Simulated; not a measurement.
## TiMo: equation of state with r2SCAN

The system is TiMo.

```xyz
2
Lattice="1.5936 -2.3604 0.0000 1.5936 2.3604 0.0000 0.0000 0.0000 4.2507" Properties=species:S:1:pos:R:3 pbc="T T T"
Mo    0.0000    0.0000    0.0000
Ti    1.5936    0.0000    2.1254
```

The cell comes from a database or a generator and needn't be the stable form of this composition.

| Property | Result |
| --- | --- |
| Program | unnamed code |
| Task | equation of state |
| Functional | r2SCAN |
| Potentials or basis | built-in PAW |
| Cutoff | 500 eV |
| Density cutoff | 2000 eV |
| k mesh | 10 × 10 × 6 |
| Occupations | fermi-dirac, width 0.05 eV |
| Spin | no spin polarisation |

```
Equilibrium volume                        : 15.82 Å³/atom
Bulk modulus at fixed shape and positions : 183 GPa
Pressure derivative of the bulk modulus   : 3.7
```

Energy against volume, from the lowest point:
```tsv
volume (Å³/atom)	energy (meV/atom)
15.030	23.37
15.350	7.45
15.669	0.00
15.989	0.28
16.309	7.59
16.629	21.30
16.948	40.83
```

All runs of the series together: 3.5 min on 2 threads of Intel(R) Xeon(R) Processor @ 2.50GHz (Skylake/Cascade Lake) (shared host).

Caveat: the cell was scaled at fixed shape and fractional positions, which overstates the stiffness of a crystal with free parameters, most of all of layers and chains; the PAW data sets were made with another functional, which shifts forces and pressure a little.
